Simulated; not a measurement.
# SnP: stress in a strained cell

SnP is deformed so: zz strain of +1 %. What stress and forces result, by LAPW, PAW and all-electron datasets made for the crystal?

Method: DFT PBEsol, scalar-relativistic.

**1. The structure to begin with**

Symmetry: I4mm, No. 107, tetragonal system. The conventional cell has a = 3.831 Å, b = 3.831 Å, c = 5.963 Å, α = 90.00°, β = 90.00°, γ = 90.00°. Sn (site symmetry 4mm) has 5 P at 2.55 to 2.74 Å as nearest neighbours. P (site symmetry 4mm) has 5 Sn at 2.55 to 2.74 Å as nearest neighbours.

Structure file:

```xyz
2
Lattice="-1.9155 1.9155 2.9815 1.9155 -1.9155 2.9815 1.9155 1.9155 -2.9815" Properties=species:S:1:pos:R:3 pbc="T T T"
Sn    0.0000    0.0000    0.0000
P     0.0000    0.0000    2.5522
```

Atoms are numbered in the order of the input: Sn1, P2.

**2. After the deformation**

Space group I4mm before, I4mm after.

**3. LAPW, all electrons**

File input.yaml:

```yaml
crystal:
  lattice:
    - [-1.9155, 1.9155, 3.011315]
    - [1.9155, -1.9155, 3.011315]
    - [1.9155, 1.9155, -3.011315]
  atoms:
    - { symbol: Sn, position: [0.0, 0.0, 0.0] }
    - { symbol: P, position: [0.428, 0.428, 0.0] }
kpoints:
  mp_grid: { grid: [13, 13, 13] }
  band_path:
    path:
      - [0.0, 0.0, 0.0]
      - [0.0, 0.0, 0.5]
      - [0.25, 0.25, 0.25]
      - [0.0, 0.5, 0.0]
      - [0.0, 0.0, 0.0]
      - [0.5, 0.5, -0.5]
      - [0.3511560696, 0.6488439304, -0.3511560696]
      - [-0.3511560696, 0.3511560696, 0.3511560696]
      - [0.0, 0.0, 0.0]
    npoints: 5
scf:
  occupations: { method: fermi_dirac, width: 0.05 }
hamiltonian:
  xc: pbesol
  pseudopotentials: { kind: all_electron, lapw: { basis_error: 0.0005 } }
output:
  forces: true
  stress: true
  eigenvalues: true
```

Run with:

```
dft run input.yaml --threads 1 --pin off --max-ram 3072MiB --backend cpu --events-out ev --progress --plain --runs-dir out
```

The log of the run:

```text
LAPW: plane waves up to 8.172 Å⁻¹, error target 5.0e-4 eV per atom; small_component_spin mean_spin; P in spheres of 1.129 Å, 13 of its electrons in bands, Dirac shells []; Sn in spheres of 1.449 Å, 22 of its electrons in bands, Dirac shells []
Engine: dft
Pseudopotentials: kind: all_electron
Pseudopotential: Sn, LAPW, valence charge 22, Koelling and Harmon's equation, gaussian nucleus
Pseudopotential: P, LAPW, valence charge 13, Koelling and Harmon's equation, gaussian nucleus
Functional definition: PBEsol
  exchange = pbesol_x
  correlation = pbesol_c
Crystal: 2 atoms, lattice volume = 44.196 Å³
Basis set: ecut = 254.43784108590924 eV, 411 PW (Γ), FFT grids on a1+a3, a2+a3, a3, exchange–correlation at level 2
Bands: 22, of which v1, the nominal top of the filled ones, is band 18 counted from 1 (17 counted from 0)
Symmetry: 8 space group operations
Space group: I4mm (ITA 107), of the structure as read, at distance tolerance 3.5e-5 Å
k-points: 196 of 2197 (time reversal used)
Non-local potential: Sn, projectors of the file, none
Non-local potential: P, projectors of the file, none
Initial density: superposition of atomic densities (chi_scale 0.1, normalization cell, long waves kept (reshape's long-wave potential 0.00 eV rms))
Initial wavefunctions: plane waves of lowest kinetic energy (no species holds an atomic orbital)
Functional: x = pbesol(κ = 0.804, μ = 0.12345679012345678), c = pbesol(β = 0.046)
iter 1 solved again at ethr=1.62e-3 eV; its pass at ethr=1.00e-1 eV (dr2=5.69e-1 eV) is discarded
SCF iter   1: F=—  HF=-177308.677275 eV  |F-HF|=—  |Δ(HF+E_count)|=         —  Δρ=2.74e-2  dr2=5.70e-1  ethr=1.62e-3  ⟨swp⟩=2.0  Hψ=28454  notcnv=0
preconditioner: auto → Kerker (q_TF=auto, 2.624 Å⁻¹)  [metal: Δε(μ)=0.013 eV  Ē_g=17.903 eV  σ=0.050 eV  W_gap=0.06  n_scr=14 (ndim 8)  ℏωp=24.3 eV  f_vac=0.000  D(μ)=0.58/eV (n_scr^D=0)]
SCF iter   2: F=—  HF=-177308.529879 eV  |F-HF|=—  |Δ(HF+E_count)|=   1.47e-1  Δρ=1.60e-2  dr2=1.81e-1  ethr=1.62e-3  ⟨swp⟩=2.0  Hψ=12544  notcnv=0
SCF iter   3: F=—  HF=-177308.491761 eV  |F-HF|=—  |Δ(HF+E_count)|=   3.81e-2  Δρ=6.92e-3  dr2=3.49e-2  ethr=5.18e-4  ⟨swp⟩=2.0  Hψ=12544  notcnv=0
iter 4 solved again at ethr=4.13e-6 eV; its pass at ethr=9.98e-5 eV (dr2=1.44e-3 eV) is discarded
SCF iter   4: F=—  HF=-177308.487615 eV  |F-HF|=—  |Δ(HF+E_count)|=         —  Δρ=1.59e-3  dr2=1.44e-3  ethr=4.13e-6  ⟨swp⟩=2.0  Hψ=21292  notcnv=0
the basis was enlarged: its passes take 169.8 KiB over the memory plan, 1 of 1 planned eigensolver slots
SCF iter   5: F=—  HF=-177308.485955 eV  |F-HF|=—  |Δ(HF+E_count)|=   1.66e-3  Δρ=5.93e-4  dr2=1.59e-4  ethr=4.10e-6  ⟨swp⟩=2.0  Hψ=11690  notcnv=0
SCF iter   6: F=—  HF=-177308.486023 eV  |F-HF|=—  |Δ(HF+E_count)|=   6.86e-5  Δρ=2.28e-4  dr2=2.99e-5  ethr=4.53e-7  ⟨swp⟩=2.4  Hψ=11778  notcnv=0
SCF iter   7: F=—  HF=-177308.486036 eV  |F-HF|=—  |Δ(HF+E_count)|=   1.32e-5  Δρ=5.49e-5  dr2=2.44e-6  ethr=8.53e-8  ⟨swp⟩=3.0  Hψ=12333  notcnv=0
SCF iter   8: F=—  HF=-177308.486036 eV  |F-HF|=—  |Δ(HF+E_count)|=   1.31e-7  Δρ=2.21e-5  dr2=3.85e-7  ethr=6.98e-9  ⟨swp⟩=2.3  Hψ=11766  notcnv=0
SCF iter   9: F=-177308.486036 eV  HF=-177308.486036 eV  |F-HF|=3.97e-8  |Δ(HF+E_count)|=   1.23e-7  Δρ=9.54e-6  dr2=5.65e-8  ethr=1.10e-9  ⟨swp⟩=2.0  Hψ=11690  notcnv=0
SCF 1 converged in 9 iterations: F = -177308.486036 eV  dr2 = 5.65e-8
NSCF: frozen V_eff on 41 k-points
SCF converged after 9 iterations
Free energy (F): -177308.486036 eV
Harris-Foulkes:  -177308.486036 eV  (|F-HF|=3.97e-8)
Internal energy: -177308.482017 eV  (E = F + TS)
E sigma→0 (E₀):  -177308.484027 eV
Entropy (-TS):   -0.004019 eV (-2.009 meV/atom)
Fermi energy:    12.037383 eV
--- Per-component energies (eV) ---
  E_band       = -1660.821007
  E_kinetic    = 186014.913669
  E_xc         = -5037.834179
  E_electrostatic = -358285.561508  (all electrons and nuclei)
  E_smearing   = -0.004019  (= −TS)
  E_closure    = 0.000000  (closes the sum)
  E_atoms      = -177298.401755  (free atoms, spherical and without spin; not in F)
  Σ components = -177308.486036   (vs F -177308.486036, Δ=0.00e0)
  Basis errors (estimates in eV, not in F): energy 2.1e-4 per atom: plane waves 1.9e-4 (1.1e-4 summed), levels above the bands 1.2e-59, relativity 4.5e-9, radial functions 2.1e-5, core shells 1.5e-8; eigenvalues (radial functions only) 4.1e-7; not estimated: angular momenta, meshes, grids; target (lapw.basis_error) 5.0e-4; muffin-tin radii P 1.129 Å, Sn 1.449 Å
--- Forces (eV/Å), atoms counted from 1 ---
  atom   1  Sn    -0.00000000    -0.00000000    -0.23569894
  atom   2  P      0.00000000    -0.00000000     0.23569223
  max |Σ_I F_I| component: 6.71e-6 eV/Å
--- Stress (GPa, compression-positive) ---
       -1.296971       0.000000      -0.000000
        0.000000      -1.296971      -0.000000
       -0.000000      -0.000000       0.337753
  P = ⅓ Tr σ = -0.7521 GPa (-7.521 kbar)
--- Band table (eV; the first three rows and the last of 196) ---
  k-point 0: bands = ["-156.0758", "-117.2358", "-106.8286", "-106.8286", "-106.8088", "-73.0739", "-73.0739", "-73.0698", "-9.4406", "-9.4290", "-9.4191", "-9.4053", "-9.4053", "-1.1025", "10.1545", "10.5849", "10.5849", "10.9934", "15.9990", "16.6766", "16.6766", "17.2540"]
  k-point 1: bands = ["-156.0758", "-117.2358", "-106.8286", "-106.8286", "-106.8088", "-73.0739", "-73.0739", "-73.0698", "-9.4394", "-9.4254", "-9.4214", "-9.4064", "-9.4036", "-0.9944", "9.0143", "10.3739", "10.7993", "11.9113", "15.8231", "16.3097", "16.6419", "17.5780"]
  k-point 2: bands = ["-156.0758", "-117.2358", "-106.8286", "-106.8286", "-106.8088", "-73.0740", "-73.0740", "-73.0698", "-9.4381", "-9.4265", "-9.4156", "-9.4094", "-9.3990", "-0.6715", "7.9108", "9.8604", "10.3029", "13.2877", "15.0416", "15.6405", "16.2380", "18.1696"]
  k-point 195: bands = ["-156.0758", "-117.2358", "-106.8286", "-106.8286", "-106.8088", "-73.0740", "-73.0740", "-73.0699", "-9.4782", "-9.4389", "-9.4097", "-9.3724", "-9.3715", "1.3680", "4.8438", "7.9105", "8.9484", "9.6927", "15.0214", "19.4778", "19.8248", "19.8564"]
```

Run time: 33 s. Hardware: 1 thread of Intel Xeon 6975P-C (Granite Rapids), shared host; peak memory 0.53 GiB.

This run gives: pressure -0.75 GPa; no gap; largest force 0.236 eV/Å.

**4. PAW with frozen cores**

File input.yaml:

```yaml
crystal:
  lattice:
    - [-1.9155, 1.9155, 3.011315]
    - [1.9155, -1.9155, 3.011315]
    - [1.9155, 1.9155, -3.011315]
  atoms:
    - { symbol: Sn, position: [0.0, 0.0, 0.0] }
    - { symbol: P, position: [0.428, 0.428, 0.0] }
kpoints:
  mp_grid: { grid: [13, 13, 13] }
scf:
  occupations: { method: fermi_dirac, width: 0.05 }
hamiltonian:
  xc: pbesol
  pseudopotentials: { kind: paw }
output:
  forces: true
  stress: true
  eigenvalues: true
  efg: { contact_densities: true }
  write_density: true
  write_potential: true
  elf: true
  volumetric_format: npy
```

Run with:

```
dft run input.yaml --threads 1 --pin off --max-ram 3072MiB --backend cpu --events-out ev --progress --plain --runs-dir out
```

The log of the run:

```text
Sn: output.efg is read without spin–orbit coupling, which moves field gradients at and beside such atoms by some per cent and up to a factor of two; PAW files take it under magnetization.noncollinear and magnetization.spin_orbit
[... 1 set-up line as earlier in the session ...]
Pseudopotentials: kind: paw
Pseudopotential: Sn, paw, valence charge 14, recommended cutoff 420 eV (normal)
Pseudopotential: P, paw, valence charge 5, recommended cutoff 420 eV (normal)
[... 3 set-up lines as earlier in the session ...]
Crystal: 2 atoms, lattice volume = 44.196 Å³
Basis set: ecut = 420 eV, 871 PW (Γ), exchange–correlation on 60×60×60 points (8 copies of the dense FFT grid, shifted against one another)
Bands: 14, of which v1, the nominal top of the filled ones, is band 10 counted from 1 (9 counted from 0)
[... 2 set-up lines as earlier in the session ...]
k-points: 196 of 2197 (time reversal used)
Non-local potential: Sn, projectors of the file, l = 0: 2, l = 1: 2, l = 2: 2, l = 3: 2
Non-local potential: P, projectors of the file, l = 0: 2, l = 1: 2, l = 2: 2
PAW form: soft (Blöchl's): semilocal exchange-correlation on the pseudo side does not see the compensation charge
PAW frozen core: Sn, regenerated for the run's functional, and the local potential with it (the file was generated under x = pbe(κ = 0.804, μ = 0.2195149727645171), c = pbe(β = 0.06672455060314922))
PAW frozen core: P, regenerated for the run's functional, and the local potential with it (the file was generated under x = pbe(κ = 0.804, μ = 0.2195149727645171), c = pbe(β = 0.06672455060314922))
PAW one-centre angular grid: Sn, 590 points (default); XC on 64 Gauss nodes
PAW one-centre angular grid: P, 110 points (default); XC on 64 Gauss nodes
Initial density: superposition of atomic densities (neutral atoms: chi_scale 0, normalization atom), corrected by the library's trained network
Initial wavefunctions: pseudopotential atomic-orbital guess
[... 1 set-up line as earlier in the session ...]
SCF iter   1: F=—  HF=-6689.936032 eV  |F-HF|=—  |Δ(HF+E_count)|=         —  Δρ=4.57e-3  dr2=1.57e-2  ethr=1.77e-3  ⟨swp⟩=6.3  Hψ=17632  notcnv=0
preconditioner: auto → Kerker (q_TF=auto, 2.370 Å⁻¹)  [metal: Δε(μ)=0.057 eV  Ē_g=18.296 eV  σ=0.050 eV  W_gap=0.26  n_scr=14 (ndim 8)  ℏωp=24.3 eV  f_vac=0.000  D(μ)=0.45/eV (n_scr^D=0)]
SCF iter   2: F=—  HF=-6689.931156 eV  |F-HF|=—  |Δ(HF+E_count)|=   4.88e-3  Δρ=2.58e-3  dr2=4.60e-3  ethr=8.24e-5  ⟨swp⟩=2.0  Hψ=4880  notcnv=0
SCF iter   3: F=—  HF=-6689.929798 eV  |F-HF|=—  |Δ(HF+E_count)|=   1.36e-3  Δρ=7.51e-4  dr2=1.47e-4  ethr=2.42e-5  ⟨swp⟩=3.0  Hψ=4753  notcnv=0
SCF iter   4: F=—  HF=-6689.929722 eV  |F-HF|=—  |Δ(HF+E_count)|=   7.63e-5  Δρ=3.21e-4  dr2=3.17e-5  ethr=7.75e-7  ⟨swp⟩=2.1  Hψ=4302  notcnv=0
SCF iter   5: F=—  HF=-6689.929724 eV  |F-HF|=—  |Δ(HF+E_count)|=   2.60e-6  Δρ=1.04e-4  dr2=4.32e-6  ethr=1.67e-7  ⟨swp⟩=2.0  Hψ=4473  notcnv=0
SCF iter   6: F=—  HF=-6689.929723 eV  |F-HF|=—  |Δ(HF+E_count)|=   1.33e-6  Δρ=2.46e-5  dr2=3.27e-7  ethr=2.28e-8  ⟨swp⟩=2.1  Hψ=4518  notcnv=0
SCF iter   7: F=-6689.929723 eV  HF=-6689.929723 eV  |F-HF|=5.05e-9  |Δ(HF+E_count)|=   3.26e-8  Δρ=4.06e-6  dr2=8.21e-9  ethr=5.26e-10  ⟨swp⟩=11.1  Hψ=20114  notcnv=0
SCF 1 converged in 7 iterations: F = -6689.929723 eV  dr2 = 8.21e-9
SCF converged after 7 iterations
Free energy (F): -6689.929723 eV
Harris-Foulkes:  -6689.929723 eV  (|F-HF|=5.05e-9)
Internal energy: -6689.925706 eV  (E = F + TS)
E sigma→0 (E₀):  -6689.927714 eV
Entropy (-TS):   -0.004017 eV (-2.008 meV/atom)
Fermi energy:    9.780455 eV
--- Per-component energies (eV) ---
  E_band       = -77.699815
  E_kinetic    = 256.817681
  E_local      = -989.866278  (includes V_loc(G=0)·N_el)
  E_nonlocal   = 3.858811
  E_hartree    = 586.274912
  E_xc         = -440.060382
  E_vxc        = -157.455084  (∫ρ·V_xc dr)
  E_paw        = -4620.067242  (= ΣΔE_a)
  E_vpaw       = -363.608431  (= ΣTr[D̂ρ^β])
  E_aug_tail   = 0.000003  (compensation charges beyond the density's cutoff)
  E_ewald      = -1487.214146
  E_core_change = 0.330936  (= ΣΔE_core)
  E_smearing   = -0.004017  (= −TS)
  E_closure    = -0.000000  (closes the sum)
  Σ components = -6689.929723   (vs F -6689.929723, Δ=0.00e0)
--- Forces (eV/Å), atoms counted from 1 ---
  atom   1  Sn    -0.00000000    -0.00000000    -0.23726542
  atom   2  P      0.00000000     0.00000000     0.23725887
  max |Σ_I F_I| component: 6.55e-6 eV/Å
--- Stress (GPa, compression-positive) ---
       -1.300378      -0.000000      -0.000000
       -0.000000      -1.300378      -0.000000
       -0.000000      -0.000000       0.348754
  P = ⅓ Tr σ = -0.7507 GPa (-7.507 kbar)
--- PAW observables at the nuclei: V_zz in 10²¹ V/m², potentials from the cell's mean, atoms counted from 1 ---
  atom   1  Sn V_zz =    -4.225361   η = 0.0000   by run symmetry: allowed
            electrostatic potential = -8172.758094 V   contact ρ = 1234609.631851 e/Å³
  atom   2  P  V_zz =    -2.022732   η = 0.0000   by run symmetry: allowed
            electrostatic potential = -1497.132260 V   contact ρ = 15967.628456 e/Å³
--- Band table (eV; the first three rows and the last of 196) ---
  k-point 0: bands = ["-11.6958", "-11.6851", "-11.6748", "-11.6608", "-11.6608", "-3.3593", "7.8988", "8.3284", "8.3284", "8.7365", "13.7415", "14.4185", "14.4185", "14.9969"]
  k-point 1: bands = ["-11.6946", "-11.6815", "-11.6771", "-11.6619", "-11.6591", "-3.2511", "6.7580", "8.1174", "8.5426", "9.6551", "13.5658", "14.0518", "14.3840", "15.3214"]
  k-point 2: bands = ["-11.6933", "-11.6821", "-11.6716", "-11.6649", "-11.6546", "-2.9284", "5.6543", "7.6036", "8.0459", "11.0311", "12.7847", "13.3828", "13.9807", "15.9136"]
  k-point 195: bands = ["-11.7333", "-11.6949", "-11.6654", "-11.6279", "-11.6270", "-0.8888", "2.5853", "5.6539", "6.6913", "7.4360", "12.7641", "17.2210", "17.5680", "17.6003"]
```

Wall time 9.7 s (1 thread of Intel Xeon 6975P-C (Granite Rapids), shared host); peak memory 0.54 GiB.

Result: pressure -0.75 GPa; no gap; largest force 0.237 eV/Å; Vzz Sn1 -4.23 (η = 0.00), P2 -2.02 (η = 0.00) (10²¹ V/m²).

The fields are shown in the conventional cell of this run's space group, carried over from its grid by interpolation.

Density in a lattice plane of the grid's cell (edges 3.83 and 6.02 Å, at 0.000 of the third edge), which holds Sn and P.

Ten even steps from ' ' (0.04 e/Å³) to '@' (16.62 e/Å³):
```
**==::                      ::==
::..                          ..
                                
                                
                                
                                
                                
                                
                                
                                
                                
                                
                                
                                
                                
                                
                                
::..                          ..
**==::                      ::==
@@##--..                  ..--##
```
Columns run along the first of these edges and rows up along the second, over one cell in 16 and 20 even steps from the bottom left corner. Atoms in the plane (fractional): Sn at (0.00, 0.00), P at (0.00, 0.43).

ELF in the same plane.

Ten even steps from ' ' (0.00) to '@' (0.87):
```
    ..------::......::------..  
..::--------::......::--------::
======----::....  ....::----====
==------::....      ....::------
::::::....              ....::::
::::......              ......::
++++==--::..          ..::--==++
@@%%%%##++--..      ..--++##%%%%
%%@@@@@@##++::..  ..::++##@@@@@@
::==%%@@%%**--......--**%%@@%%==
    ==%%%%##==......==##%%%%==  
    --%%%%**--......--**%%%%--  
==++##%%##++::..  ..::++##%%##++
@@@@@@%%**==::      ::==**%%@@@@
@@@@%%##++::..      ..::++##%%@@
++++++==--::..      ..::--==++++
----------::..      ..::--------
....::----::..      ..::----::..
    ..----::::..  ..::::----..  
      ::----::......::----::    
```
Columns run along the first of these edges and rows up along the second, over one cell in 16 and 20 even steps from the bottom left corner. Atoms in the plane (fractional): Sn at (0.00, 0.00), P at (0.00, 0.43).

Both are smooth fields of the valence electrons: close to the nuclei they are not physical.

Maxima of ELF outside the ion cores: 0.89 on the P–Sn line, 0.9 Å from P; 0.86 in the shell around P, 0.8 Å from P.

(Part 1 of 2 ends here.)
